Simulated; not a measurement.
# BaTiO3 with a Ba vacancy, one structure, two calculations

Cell: a supercell of BaTiO3 (cubic perovskite type, Pm-3m) built from a measured structure from the Crystallography Open Database (COD), with the ions relaxed around the defect (PBE).

```cif
data_Ba3Ti4O12
_symmetry_space_group_name_H-M 'Im-3m'
_symmetry_Int_Tables_number 229
_cell_length_a 8.0120
_cell_length_b 8.0120
_cell_length_c 8.0120
_cell_angle_alpha 90.000
_cell_angle_beta 90.000
_cell_angle_gamma 90.000
loop_
_atom_site_label
_atom_site_type_symbol
_atom_site_symmetry_multiplicity
_atom_site_Wyckoff_symbol
_atom_site_fract_x
_atom_site_fract_y
_atom_site_fract_z
Ba Ba 6 b 0.5000 0.5000 0.0000
Ti Ti 8 c 0.2500 0.2500 0.2500
O O 24 h 0.5000 0.2456 0.2456
```

One atom of each set is listed; the run and its k-mesh use a cell of 19 atoms with edges of 6.94, 6.94, 6.94 Å.

First run. Level of theory: DFT, PBE, plane waves and PAW, scalar-relativistic, 420 eV cutoff, Γ-centred 3×3×3 k-points, Fermi–Dirac smearing 0.01 eV, cell charge -2.

```
site  V_zz (10²¹ V/m²)     η
  Ba              1.19  0.00
  Ti              0.96  0.00
   O              2.92  0.37
```

Second run. The same atoms and settings, except that the functional is r2SCAN and the cutoff is 500 eV.

Problem. Given the first result, estimate the second.

Solution. 

```csv
site,V_zz,η,change of V_zz
Ba,1.15,0.00,-0.04
Ti,0.88,0.00,-0.08
O,3.31,0.30,+0.39
```

The largest change of V_zz is on O, from 2.92 to 3.31. In per cent, |V_zz| changes by -3 on Ba, -8 on Ti, +13 on O (all sites that start above 0.5).

The defect repeats with the cell of 19 atoms, so it feels its images: sites between two images don't show the values beside a lone defect, and zeros or small values of η there can come from the images' arrangement. O carries a gradient in the pure host already, so the values there aren't the defect's effect alone. This high-symmetry form of BaTiO3 is unstable when cold, to polar off-centring of Ti. The symmetry of the cell holds that distortion back, wholly or in part, and it would change the field gradients, the more the larger the distortion. A uniform background compensates the cell's charge. Without spin–orbit coupling (the program notes it for Ba) the gradients can shift by some per cent, and by up to a factor of two, as the program warns.
For the first run: The cell keeps the host's lattice, where the PBE pressure is -9 GPa (in a charged cell this depends on the convention for the mean potential).
For the second run: The cell keeps the host's lattice, where the r2SCAN pressure is -12 GPa (in a charged cell this depends on the convention for the mean potential).

Run times: of two timed runs behind this (inputs of 19 atoms), the shorter took 23 s of wall time and the longer 24 s, on one thread of Arm Neoverse V2. Launch command: `dft run input.yaml --threads 1 --pin off --max-ram 3072MiB --backend cpu --events-out ev --progress --plain --runs-dir out`. The machines were shared with other jobs. The program was a development build.
